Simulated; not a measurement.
**Is this structure of ZrCl4 stable?**

Atoms and cell were relaxed at zero pressure (19.2 % in volume from the start). The relaxed cell:

```yaml
crystal:
  lattice:
    - [6.98898, 0.00000, 0.18882]
    - [0.00000, 8.18716, 0.00000]
    - [-2.09656, 0.00000, 6.00064]
  atoms:
    - { symbol: Cl, position: [0.20559, 0.09726, 0.99488] }
    - { symbol: Cl, position: [0.79441, 0.09726, 0.50512] }
    - { symbol: Cl, position: [0.79441, 0.90274, 0.00512] }
    - { symbol: Cl, position: [0.20559, 0.90274, 0.49488] }
    - { symbol: Zr, position: [0.00000, 0.15136, 0.25000] }
    - { symbol: Zr, position: [0.00000, 0.84864, 0.75000] }
    - { symbol: Cl, position: [0.76592, 0.33428, 0.03417] }
    - { symbol: Cl, position: [0.23408, 0.33428, 0.46583] }
    - { symbol: Cl, position: [0.23408, 0.66572, 0.96583] }
    - { symbol: Cl, position: [0.76592, 0.66572, 0.53417] }
```

Space group P2/c (No. 13); conventional cell a = 6.992 Å, b = 8.187 Å, c = 6.356 Å, α = 90.00°, β = 107.71°, γ = 90.00°.

Computed with plane-wave PAW DFT: PBE, 420 eV cutoff, 4×3×4 Γ-centred mesh, fermi-dirac occupations of width 0.100 eV. Spin: none; no U, no spin-orbit coupling.

Task: What is its formation energy?

Result: -1.867 eV an atom at 0 K against the elements' lowest computed crystals and the free molecules of gases, with no empirical correction.

Task: Does it lie on the convex hull?

Result: Among the phases that we computed and relaxed alike, the lowest mixture with other formulas is 20 % Cl$_{2}$ + 80 % ZrCl3 (shares of atoms). The cell lies 429 meV an atom below it, so this formula doesn't split. No lower structure of the same formula is in the table beyond the error of 20 meV, so it is stable at this level.

The start was: a database entry at a slightly scaled volume.

Caveats: differences under 20 meV an atom lie within the error of meshes and cutoff; the relaxation keeps the start's symmetry, so a distorted cell may lie lower; no dispersion correction, which matters between weakly bound layers.

Run time: the run behind this (10 atoms in its input) took 87 s of wall time on 2 threads of AMD EPYC 9R45 (Zen 5). Launch command: `dft run input.yaml --threads 2 --pin off --max-ram 3584MiB --backend cpu --events-out ev --progress --plain --runs-dir out`. The host was shared, and the program was a development build.
